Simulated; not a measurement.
## Structures of HgO: which is lowest?

Plane-wave DFT with scalar-relativistic PAW potentials, cutoff 420 eV, Γ-centred meshes chosen by cell and gap, Gaussian smearing with energies taken to zero width. Every cell was relaxed (cell and atoms) in a run of its own, within the symmetry of its start. Functional: PBE+D3(BJ).

Relaxed structures (starts from databases or built by putting these elements on another compound's sites):
A. Fm-3m, 2 atoms in the computed cell, a = 4.880 Å; sites (symmetry × multiplicity) Hg m-3m × 4, O m-3m × 4; start: database
B. P3_221, 6 atoms in the computed cell, a = 3.665 Å, c = 8.832 Å; sites (symmetry × multiplicity) Hg .2. × 3, O .2. × 3; start: database

**Question.** Rank them by energy. Could pressure change the order?

**Answer.**
| structure | group | E − E(lowest) (meV/atom) | V (Å³/atom) | gap on mesh (eV) |
| --- | --- | --- | --- | --- |
| B | P3_221 | 0.0 | 17.12 | 1.42 |
| A | Fm-3m | 142 | 14.52 | 0.00 |

B is lowest, 142 meV/atom under A. A is denser by 2.60 Å³/atom, so pressure favours it: ΔE/ΔV, with ΔE in eV and 1 eV/Å³ = 160.2 GPa, gives about 9 GPa for equal enthalpy if both cells were rigid, a rough figure since the two compress differently. Other structures may lie lower than all of these, and vibrations aren't counted.

Spin-orbit coupling is left out, which matters for the bands of heavy elements.

Time and hardware: of two timed runs behind this (PBE+D3(BJ) cell relaxation; inputs of 2 to 6 atoms), the shorter took 12 s of wall time and the longer 14 s, on 1 to 2 threads of AMD EPYC 9B45 (Zen 5) or Intel Xeon 6975P-C (Granite Rapids). The hosts were shared, so the times are rough. The program was a development build.
